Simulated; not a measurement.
An input (plane waves, PAW) for PbI2 that has something wrong with it:

```yaml
crystal:
  lattice:
    - [4.673854427497, 2.886744617965e-11, 0.0]
    - [-2.336927213773, 4.047676667788, 0.0]
    - [0.0, 0.0, 15.7136277675]
  atoms:
    - { symbol: Pb, position: [0.3333333333333, 0.6666666666667, 4.6229e-06] }
    - { symbol: Pb, position: [0.6666666666667, 0.3333333333333, 0.5000046229] }
    - { symbol: I, position: [0.3333333333333, 0.6666666666667, 0.3816648709] }
    - { symbol: I, position: [0.6666666666667, 0.3333333333333, 0.8816648709] }
    - { symbol: I, position: [0.0, 0.0, 0.6183305062] }
    - { symbol: I, position: [0.0, 0.0, 0.1183305062] }
basis:
  ecutwfc: "80 eV"
  ecutrho_ratio: 4
kpoints:
  mp_grid: { grid: [8, 8, 2] }
hamiltonian:
  xc: pbe
scf:
  occupations: { method: gaussian, width: 0.05 }
  max_iter: 80
output:
  forces: true
  stress: true
```

Launched as:
```sh
dft run input.yaml --threads 4 --pin off --max-ram 7168MiB --backend cpu --events-out ev --progress --plain --runs-dir out
```

Question: What is wrong with it?

Answer: A cutoff far too low. Against the sound input: basis.ecutwfc: 420 → "80 eV" (the cap on iterations is only a precaution).

What the program printed:

```
Warning: basis.ecutwfc = 80 eV is below the records' recommended 420 eV, and the density's cutoff is lower with it unless basis.ecutrho_ratio is high enough to keep the records' density cutoff: compare with a run at a higher cutoff
Warning: basis.ecutrho_ratio = 4 (ecutrho = 320 eV) is below the records' recommended 1680 eV
```

SCF trace (energy estimate counted from the last row):
| iteration | ΔE (eV) | density residual (eV) |
| --- | --- | --- |
| 1 | -1332.276 | 2.52e3 |
| 2 | -98.233 | 1.78e2 |
| 3 | -1.791 | 1.35e1 |
| 4 | -0.926 | 5.51e0 |
| 5 | -0.334 | 8.17e-1 |
| 6 | -0.110 | 2.87e-1 |
| 7 | -0.031 | 1.99e-3 |
| 8 | -0.030 | 3.03e-3 |
| 9 | -0.030 | 8.30e-4 |
| 10 | -0.030 | 1.86e-5 |
| 11 | -4.0e-05 | 2.11e-4 |
| 12 | -3.7e-05 | 1.97e-4 |
| 13 | -1.5e-05 | 7.64e-5 |
| 14 | 0.000 | 2.05e-7 |

```
SCF 1 converged in 14 iterations: F = -50339.666387 eV  dr2 = 2.05e-7
SCF converged after 14 iterations
Free energy (F): -50339.666387 eV
E sigma→0 (E₀):  -50339.663720 eV
Entropy (-TS):   -0.005334 eV (-0.889 meV/atom)
Fermi energy:    2.700418 eV
--- Forces (eV/Å), atoms counted from 1 ---
  atom   1  Pb     0.00000000     0.00000000    -0.43321561
  atom   2  Pb     0.00000000     0.00000000    -0.43321561
  atom   3  I      0.00000000     0.00000000    -1.82766041
  atom   4  I      0.00000000     0.00000000    -1.82766041
  atom   5  I      0.00000000     0.00000000     2.25881613
  atom   6  I      0.00000000     0.00000000     2.25881613
--- Stress (GPa, compression-positive) ---
      -24.379922       0.000000       0.000000
        0.000000     -24.379922       0.000000
        0.000000       0.000000     -27.427629
  P = ⅓ Tr σ = -25.3958 GPa (-253.958 kbar)
```

The run converged all the same; its pressure of -25 GPa shows the fault against the sound run's. Its energy lies 588140 meV/atom from the sound one. Cost: 1.2 s on 4 threads of Intel(R) Xeon(R) Platinum 8488C (Sapphire Rapids), with other jobs on the host, peak memory 0.39 GiB. The run before the change (PBE, 420 eV, 8×8×2 mesh) gave:

```tsv
run	P (GPa)	gap on the mesh (eV)	cell moment (μB)	largest force component (eV/Å)
sound	0.0	2.45	–	0.000
spoiled	-25.4	metal	–	2.259
```

The chain of runs began from a cell as deposited in COD, expanded in volume. The relaxation kept the space group but changed the cell's proportions, one axis by 6 % at equal volume, so the results may not describe the measured structure. The database's entry of this formula in the relaxed cell's space group, P6_3mc, has axes of 4.557 × 4.557 × 13.958 Å and 41.84 Å³/atom (1963), the relaxed one 4.674 × 4.674 × 15.714 Å and 49.55.

Of that run: Kohn–Sham gaps of semilocal functionals lie under measured ones, often by a third or more. The structure is layered, and this functional has no dispersion term, so the layers' spacing is poorly fixed, often too long, and so is what hangs on it.
